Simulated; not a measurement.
Input and command of a calculation (plane waves; scalar-relativistic PAW potentials unless the input names others):

```yaml
crystal:
  lattice:
    - [2.34387825, -5.99283355, 0.0989109]
    - [2.34387825, 5.99283355, -0.0989109]
    - [0.0, -0.0705384, 4.2954492]
  atoms:
    - { symbol: Sr, position: [0.63570499, 0.36429501, 0.7673375862] }
    - { symbol: Sr, position: [0.3601746053, 0.6398253947, 0.1612096863] }
    - { symbol: Si, position: [0.9527209952, 0.0472790048, 0.7848239278] }
    - { symbol: Si, position: [0.0513994094, 0.9486005906, 0.2866287997] }
basis:
  ecutwfc: 420
kpoints:
  mp_grid: { grid: [4, 4, 4] }
hamiltonian:
  xc: pbesol
scf:
  occupations: { method: cold, width: 0.001 }
output:
  forces: true
  eigenvalues: true
  stress: true
```

```bash
dft run input.yaml --threads 1 --pin off --max-ram 1331MiB --backend cpu --events-out ev --progress --plain --runs-dir out
```

Abridged log:
```
Pseudopotentials: kind: paw
Pseudopotential: Sr, paw, valence charge 10, recommended cutoff 420 eV (normal)
Pseudopotential: Si, paw, valence charge 4, recommended cutoff 420 eV (normal)
Functional definition: PBEsol
Crystal: 4 atoms, lattice volume = 120.639 Å³
Basis set: ecut = 420 eV, 2363 PW (Γ), exchange–correlation on 90×90×60 points (8 copies of the dense FFT grid, shifted against one another)
Bands: 18, of which v1, the nominal top of the filled ones, is band 14 counted from 1 (13 counted from 0)
Symmetry: 2 space group operations
Space group: Cm (ITA 8), of the structure as read, at distance tolerance 4.9e-5 Å
k-points: 24 of 64 (time reversal used)
Initial density: superposition of atomic densities (neutral atoms: chi_scale 0, normalization atom), corrected by the library's trained network
Initial wavefunctions: pseudopotential atomic-orbital guess
Functional: x = pbesol(κ = 0.804, μ = 0.12345679), c = pbesol(β = 0.046)
SCF iter   1: F=—  HF=-8228.841783 eV  |F-HF|=—  |Δ(HF+E_count)|=         —  Δρ=3.08e-3  dr2=1.15e-2  ethr=1.77e-3  ⟨swp⟩=9.6  Hψ=3115  notcnv=0
SCF iter   2: F=—  HF=-8228.842211 eV  |F-HF|=—  |Δ(HF+E_count)|=   4.27e-4  S|Δr|=    0.00e0  Δρ=1.74e-3  dr2=3.93e-3  ethr=4.12e-5  ⟨swp⟩=2.8  Hψ=1114  notcnv=0  defer=3
SCF iter   3: F=—  HF=-8228.841932 eV  |F-HF|=—  |Δ(HF+E_count)|=   2.79e-4  S|Δr|=    0.00e0  Δρ=3.34e-4  dr2=2.51e-4  ethr=1.41e-5  ⟨swp⟩=2.5  Hψ=683  notcnv=0  defer=4
SCF iter   4: F=—  HF=-8228.841894 eV  |F-HF|=—  |Δ(HF+E_count)|=   3.81e-5  S|Δr|=    0.00e0  Δρ=1.52e-4  dr2=4.83e-5  ethr=8.97e-7  ⟨swp⟩=3.5  Hψ=802  notcnv=0  defer=4
SCF iter   5: F=—  HF=-8228.841895 eV  |F-HF|=—  |Δ(HF+E_count)|=   1.41e-6  S|Δr|=    0.00e0  Δρ=3.57e-5  dr2=1.56e-6  ethr=1.72e-7  ⟨swp⟩=3.1  Hψ=931  notcnv=0  defer=4
SCF iter   6: F=—  HF=-8228.841895 eV  |F-HF|=—  |Δ(HF+E_count)|=   2.39e-7  S|Δr|=    0.00e0  Δρ=1.42e-5  dr2=1.89e-7  ethr=5.59e-9  ⟨swp⟩=2.6  Hψ=766  notcnv=0  defer=4
SCF iter   7: F=-8228.841895 eV  HF=-8228.841895 eV  |F-HF|=9.13e-9  |Δ(HF+E_count)|=   4.40e-8  S|Δr|=    0.00e0  Δρ=3.59e-6  dr2=1.43e-8  ethr=3.57e-10  ⟨swp⟩=5.9  Hψ=1664  notcnv=0
SCF 1 converged in 7 iterations: F = -8228.841895 eV  dr2 = 1.43e-8
SCF converged after 7 iterations
Stability not checked: this state was not tested for a lower state beside it, because cold or Methfessel-Paxton smearing, or corrected tetrahedra, fill the levels in a way that the test cannot read (fill_not_monotonic; see scf.lower_state_search)
Free energy (F): -8228.841895 eV
Harris-Foulkes:  -8228.841895 eV  (|F-HF|=9.13e-9)
Internal energy: -8228.841884 eV  (E = F + TS)
E sigma→0 (E₀):  -8228.841892 eV
Entropy (-TS):   -0.000011 eV (-0.003 meV/atom)
Fermi energy:    6.850990 eV
--- Forces (eV/Å), atoms counted from 1 ---
  atom   1  Sr     0.00000000     0.06801010    -0.21259537
  atom   2  Sr     0.00000000    -0.00192991     1.13471158
  atom   3  Si     0.00000000     0.33721245    -0.57606886
  atom   4  Si     0.00000000    -0.40329614    -0.34604152
--- Stress (GPa, compression-positive) ---
       -0.954022       0.000000       0.000000
        0.000000      -2.715315       1.563925
        0.000000       1.563925      -1.240200
  P = ⅓ Tr σ = -1.6365 GPa (-16.365 kbar)
```

Apart from outputs and empty bands, the input differs from a reference run on usual settings in scf.occupations.method: "gaussian" → "cold"; scf.occupations.width: 0.1 → 0.001; kpoints.mp_grid.grid: [8, 8, 8] → [4, 4, 4]. The reference, at the same geometry (not necessarily relaxed), gave pressure -1.99 GPa, largest force 1.132 eV/Å, no gap on the mesh. This run converged in 7 SCF iterations (reference: 7) with an energy at zero smearing 11.45 meV/atom below the reference's, pressure -1.64 GPa, largest force 1.135 eV/Å, no gap on the mesh. Its k mesh, for so narrow a smearing in a metal, and k mesh are looser than usual, and the result moved.

Of two timed runs behind this (inputs of 4 atoms), the shorter needed 5.8 s of wall time and the longer 35 s, on one thread (processor not recorded). For example: PBEsol single point, 35 s. The program was a development build.
